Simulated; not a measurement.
CrAgS2:

```
Ag Cr S
1.0
     1.74870    1.00961    6.82700
    -1.74870    1.00961    6.82700
     0.00000   -2.01922    6.82700
Ag Cr S
1 1 2
Cartesian
  0.0000 0.0000 17.2860
  0.0000 0.0000 0.0000
  0.0000 0.0000 5.4459
  0.0000 0.0000 14.9245
```

```yaml
Program: an electronic-structure code
Task: relaxation of cell and atoms
Functional: PBEsol
Potentials_or_basis: built-in PAW
Cutoff: "420 eV (not typed: the program's choice for these potentials)"
k_mesh: 9 × 9 × 9
Occupations: fermi-dirac, width 0.05 eV
Spin: collinear spin, ferromagnetic start
Starting_moments: "[0.0, 3.0, 0.0, 0.0] μB"
```

At the start: volume 18.08 Å³/atom.

**Question.** How do energy, volume and symmetry change on relaxing?

**Answer.** It ends after 5 steps and the volume is 17.44 Å³/atom (-3.6 %); space group R3m (No. 160, to 0.05 Å); moment 3.00 μB per cell.

The path:
```tsv
step	energy change (eV)	largest force (eV/Å)	volume (Å³)
1	0.0000	0.5743	72.32
2	-0.0540	0.1458	70.08
3	-0.0556	0.0239	69.70
4	-0.0556	0.0037	69.74
5	-0.0551	0.0038	69.74
```

Final structure:
```
CELL_PARAMETERS angstrom
1.73808 1.00348 6.66454
-1.73808 1.00348 6.66454
0.00000 -2.00697 6.66454
ATOMIC_POSITIONS crystal
Ag 0.84644 0.84644 0.84644
Cr 0.99901 0.99901 0.99901
S 0.26595 0.26595 0.26595
S 0.72720 0.72720 0.72720
```

Caveat: the plane-wave basis is chosen anew once the cell has moved, so the energies of steps on either side of that aren't comparable; a cell with one magnetic atom can't hold antiferromagnetic order, which such compounds often take; the PAW data sets come from PBE, with cores solved anew for the run's functional, which leaves a small shift of forces and pressure.

Time and hardware: the PBEsol cell relaxation behind this (4 atoms in its input) took 85 s of wall time on 2 threads of Arm Neoverse V1, with a peak memory of 0.55 GiB. The command was `dft run input.yaml --threads 2 --pin off --max-ram 5632MiB --backend cpu --events-out ev --progress --plain --runs-dir out`. The host was shared, and the program was a development build.
